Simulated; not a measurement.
## All-electron card of LaPb$_{3}$

```yaml
crystal:
  lattice:
    - [4.90600, 0.00000, 0.00000]
    - [0.00000, 4.90600, 0.00000]
    - [0.00000, 0.00000, 4.90600]
  atoms:
    - { symbol: La, position: [0.00000, 0.00000, 0.00000] }
    - { symbol: Pb, position: [0.00000, 0.50000, 0.50000] }
    - { symbol: Pb, position: [0.50000, 0.00000, 0.50000] }
    - { symbol: Pb, position: [0.50000, 0.50000, 0.00000] }
```

Atoms are numbered in the order listed.

The cell is COD entry 1538830, as deposited and not checked against the literature; nothing was relaxed.

No spin–orbit coupling, which matters for the heavy atoms here.

Methods: DFT, PBE, all-electron LAPW, scalar-relativistic; DFT, PBE, PAW with the program's default frozen-core files, scalar-relativistic.

For LAPW: a Γ-centred 7×7×7 k mesh, Fermi–Dirac smearing of 0.05 eV, basis error target 1 meV/atom, no spin polarisation. PAW takes a cutoff of 420 eV at this cell. The runs share mesh, smearing and spin set-up. Values come from LAPW unless marked.

```
Density of states at the Fermi level (0.2 eV bin) : 2.55 states/eV per cell
Volume per atom                                   : 199.2 bohr³
```

Question: Give the computed value. Bader charges (from the PAW run).

Answer: La1 +1.21, Pb2 -0.40 e.

Question: Predict this quantity. Löwdin charges (with 0.06 e of the cell spilling out of the atomic basis, so their sizes and signs hang on that basis).

Answer: La1 0.19, Pb2 -0.04 e.

Question: Give the computed value. Band gap.

Answer: none: with an odd electron count and no spin polarisation the bands can't all be full, a metal in this set-up (spin order or a larger cell could open a gap).

Question: Pressure at this cell: what does the calculation give?

Answer: 2.28 GPa.

Time and hardware: of two timed runs behind this (inputs of 4 atoms), the shorter took 31 s of wall time and the longer 72 s, on one thread (processor not recorded). The program was a development build.
